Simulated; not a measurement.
input.yaml

```yaml
crystal:
  lattice:
    - [0.0, 3.9635, 3.9635]
    - [3.9635, 0.0, 3.9635]
    - [3.9635, 3.9635, 0.0]
  atoms:
    - { symbol: Pb, position: [0.0, 0.0, 0.0] }
    - { symbol: Pb, position: [0.25, 0.25, 0.25] }
    - { symbol: Au, position: [0.625, 0.625, 0.625] }
    - { symbol: Au, position: [0.125, 0.625, 0.625] }
    - { symbol: Au, position: [0.625, 0.625, 0.125] }
    - { symbol: Au, position: [0.625, 0.125, 0.625] }
basis:
  ecutwfc: 420
kpoints:
  mp_grid: { grid: [8, 8, 8] }
hamiltonian:
  xc: pbesol
scf:
  occupations: { method: gaussian, width: 0.01 }
output:
  forces: true
  stress: true
  eigenvalues: true
  populations: true
```

Command:
```bash
dft run input.yaml --threads 2 --pin off --max-ram 5120MiB --backend cpu --events-out ev --progress --plain --runs-dir out
```

The calculation used DFT PBEsol, scalar-relativistic, plane waves, PAW.

Abridged output (final results; tables in files aren't shown):

```
SCF 1 converged in 6 iterations: F = -75538.605958 eV  dr2 = 5.41e-9
SCF converged after 6 iterations
Free energy (F): -75538.605958 eV
Harris-Foulkes:  -75538.605958 eV  (|F-HF|=1.03e-9)
Internal energy: -75538.605927 eV  (E = F + TS)
E sigma→0 (E₀):  -75538.605942 eV
Entropy (-TS):   -0.000031 eV (-0.005 meV/atom)
Fermi energy:    16.410679 eV
--- Per-component energies (eV) ---
  E_band       = -1055.775427
  E_kinetic    = 2999.814488
  E_local      = -10394.181885  (includes V_loc(G=0)·N_el)
  E_nonlocal   = 1011.885221
  E_hartree    = 4408.579770
  E_xc         = -1346.847666
  E_vxc        = -1367.060134  (∫ρ·V_xc dr)
  E_paw        = -58772.699681  (= ΣΔE_a)
  E_vpaw       = -2123.395161  (= ΣTr[D̂ρ^β])
  E_aug_tail   = 0.005677  (compensation charges beyond the density's cutoff)
  E_ewald      = -13446.524001
  E_core_change = 1.362150  (= ΣΔE_core)
  E_smearing   = -0.000031  (= −TS)
--- Forces (eV/Å), atoms counted from 1 ---
  atom   1  Pb     0.00000000     0.00000000     0.00000000
  atom   2  Pb     0.00000000     0.00000000     0.00000000
  atom   3  Au     0.00000000     0.00000000     0.00000000
  atom   4  Au     0.00000000     0.00000000     0.00000000
  atom   5  Au     0.00000000     0.00000000     0.00000000
  atom   6  Au     0.00000000     0.00000000     0.00000000
--- Stress (GPa, compression-positive) ---
        1.309933       0.000000       0.000000
        0.000000       1.309933       0.000000
        0.000000       0.000000       1.309933
  P = ⅓ Tr σ = 1.3099 GPa (13.099 kbar)
--- Band table (eV; the first three rows and the last of 29) ---
  k-point 0: bands = ["-88.9884", "-88.9758", "-88.9758", "-88.9758", "-40.5863", "-40.4460", "-40.4460", "-40.4460", "-40.4003", "-40.4003", "-40.3123", "-40.3123", "-40.3123", "-40.3028", "-40.3028", "-40.3028", "-0.3734", "-0.3734", "-0.3734", "-0.3488", "-0.3488", "-0.2033", "-0.2033", "-0.2033", "-0.2031", "-0.2031", "5.2603", "8.6112", "10.1046", "10.2237", "10.2237", "10.2237", "10.7712", "10.7712", "10.7712", "11.0284", "11.0284", "13.2988", "13.2988", "13.2988", "13.4386", "13.4386", "13.4386", "13.4934", "13.4934", "14.3119", "15.0024", "15.0024", "15.0024", "15.4068", "15.4068", "15.4068", "16.7889", "17.8060", "17.8060", "17.8060", "19.2542", "19.2542", "20.3532", "20.3532", "20. ...
  k-point 1: bands = ["-88.9881", "-88.9762", "-88.9758", "-88.9758", "-40.5800", "-40.4446", "-40.4433", "-40.4433", "-40.3988", "-40.3988", "-40.3156", "-40.3156", "-40.3123", "-40.3107", "-40.3038", "-40.3038", "-0.3794", "-0.3794", "-0.3706", "-0.3412", "-0.3412", "-0.2159", "-0.2159", "-0.2075", "-0.1922", "-0.1922", "5.3807", "8.6852", "9.5408", "10.2851", "10.2917", "10.2917", "10.8446", "10.8446", "11.0698", "11.0698", "11.3415", "13.1383", "13.2157", "13.2157", "13.2921", "13.3732", "13.3732", "13.4363", "13.4363", "13.7036", "14.5860", "14.5860", "15.0024", "15.6631", "15.7199", "15.7199", "16.4242", "17.6105", "17.6105", "18.5002", "19.1678", "19.1678", "21.1123", "21.1123", "21.1 ...
  k-point 2: bands = ["-88.9871", "-88.9771", "-88.9758", "-88.9758", "-40.5638", "-40.4395", "-40.4368", "-40.4368", "-40.3933", "-40.3933", "-40.3325", "-40.3267", "-40.3267", "-40.3123", "-40.3048", "-40.3048", "-0.3858", "-0.3858", "-0.3660", "-0.3316", "-0.3316", "-0.2263", "-0.2263", "-0.2155", "-0.1852", "-0.1852", "5.7309", "8.7461", "8.9488", "10.3305", "10.4628", "10.4628", "11.0186", "11.0186", "11.2543", "11.2543", "12.0910", "12.3122", "12.8410", "12.8410", "13.1717", "13.2240", "13.2240", "13.2762", "13.4161", "13.4161", "14.0289", "14.0289", "15.0023", "15.0401", "15.7498", "15.7498", "16.7640", "17.5605", "17.5605", "19.4253", "19.4253", "19.9710", "22.3409", "22.4640", "22.4 ...
  k-point 28: bands = ["-88.9821", "-88.9821", "-88.9758", "-88.9758", "-40.4835", "-40.4835", "-40.4059", "-40.4059", "-40.3760", "-40.3760", "-40.3674", "-40.3674", "-40.3301", "-40.3301", "-40.3238", "-40.3238", "-0.4085", "-0.4085", "-0.3110", "-0.3110", "-0.2835", "-0.2835", "-0.2602", "-0.2602", "-0.1606", "-0.1606", "7.4416", "7.4416", "9.7099", "9.7099", "11.0630", "11.0630", "11.1677", "11.1677", "11.4352", "11.4352", "11.9426", "11.9426", "12.0473", "12.0473", "12.5907", "12.5907", "12.7763", "12.7763", "13.2746", "13.2746", "13.6603", "13.6603", "13.8965", "13.8965", "16.2251", "16.2251", "17.0663", "17.0663", "20.9203", "20.9203", "21.2502", "21.2502", "22.3782", "22.3782", "23.8 ...
--- Löwdin populations: 6 sites ---
  site symbol q [e]
     0     Pb     14.2635
     1     Pb     14.2635
     2     Au     18.7182
     3     Au     18.7182
     4     Au     18.7182
     5     Au     18.7182
  spilling = 0.005770 (of n_electrons = 104.000000)
```

The calculation finished and met its thresholds.

The run took 2.1 s on 2 threads of AMD EPYC 9R45 96-Core Processor (Zen 5), on a shared host, peak memory 0.58 GiB.

Spin–orbit coupling is left out, which can shift energies with elements as heavy as these.